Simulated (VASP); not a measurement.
Runs of VASP 6.6.1 on TePt. It takes space group R-3m (No. 166, trigonal). Conventional cell: a = 3.963 Å, b = 3.963 Å, c = 19.983 Å, α = 90.00°, β = 90.00°, γ = 120.00°. Pt (site symmetry 3m) is surrounded by 3 Te at 2.59 Å and 3 Pt at 2.72 Å. Te (site symmetry 3m) has 3 Pt at 2.59 Å as nearest neighbours. 

```csv
task,level,potentials or basis,cell,k mesh,cutoff (eV),smearing,ladder,gap on the mesh (eV),pressure (GPa),V0 of scaled cells (Å³/atom),B0 (GPa),largest force (eV/Å)
single point,PBEsol,"VASP PAW PBE potentials, release 64 (Pt, Te)","atoms moved at random, drawn with an rms of 0.05 Å",8 × 8 × 8,520,fermi-dirac 0.05 eV,free,none,0.5,-,-,0.94
equation of state,PBEsol,"VASP PAW PBE potentials, release 64 (Pt, Te)",as given,8 × 8 × 8,520,fermi-dirac 0.05 eV,free,-,-,22.57,132,-
equation of state,PBE,"VASP PAW PBE potentials, release 64 (Pt, Te)",as given,8 × 8 × 8,520,fermi-dirac 0.05 eV,-,-,-,(b),114,-
single point,PBEsol,"VASP PAW PBE potentials, release 64 (Pt, Te)",as given,8 × 8 × 8,520,fermi-dirac 0.05 eV,free,none,-0.5,-,-,0.19
single point,PBE,"VASP PAW PBE potentials, release 64 (Pt, Te)",as given,8 × 8 × 8,500,gaussian 0.1 eV,-,none,4.7,-,-,0.36
single point,LDA,"VASP PAW LDA potentials, release 64 (Pt, Te)",as given,10 × 10 × 10,900,gaussian 0.05 eV,-,none,(a),-,-,0.18
single point,PBE,"VASP PAW PBE potentials, release 64 (Pt, Te)",as given,8 × 8 × 8,520,fermi-dirac 0.05 eV,-,none,4.7,-,-,0.36
single point,PBEsol,"VASP PAW PBE potentials, release 64 (Pt, Te)",as given,8 × 8 × 8,500,gaussian 0.05 eV,-,none,-0.5,-,-,0.19
```

Alike in all rows: no spin polarisation.

**Question.** Estimate the missing entries.

**Answer.** (a) -2.6; (b) 23.52.

Caveats: the PAW data sets were made with another functional, which shifts forces and pressure a little (some runs); the cell was scaled at fixed shape and fractional positions, which overstates the stiffness of a crystal with free parameters, most of all of layers and chains (some runs).

A k mesh can miss the band edges, and the runs leave out spin-orbit coupling on Pt, Te.

A gap of «none» marks a metal or a gap under the smearing width.

Wall times with 4 atoms in the input: PBEsol single point (3 runs), 4.2 to 18 min each; PBE single point (2 runs), 4.8 to 5.6 min each; LDA single point, 15 min; PBEsol equation of state, 31 min; PBE equation of state, 37 min. They ran on one MPI rank of various AMD EPYC and Intel Xeon processors. Launch command of the longest: `mpirun -np 1 vasp_std > vasp.out`. Each time covers all that its run computed. The hosts were shared with other jobs.
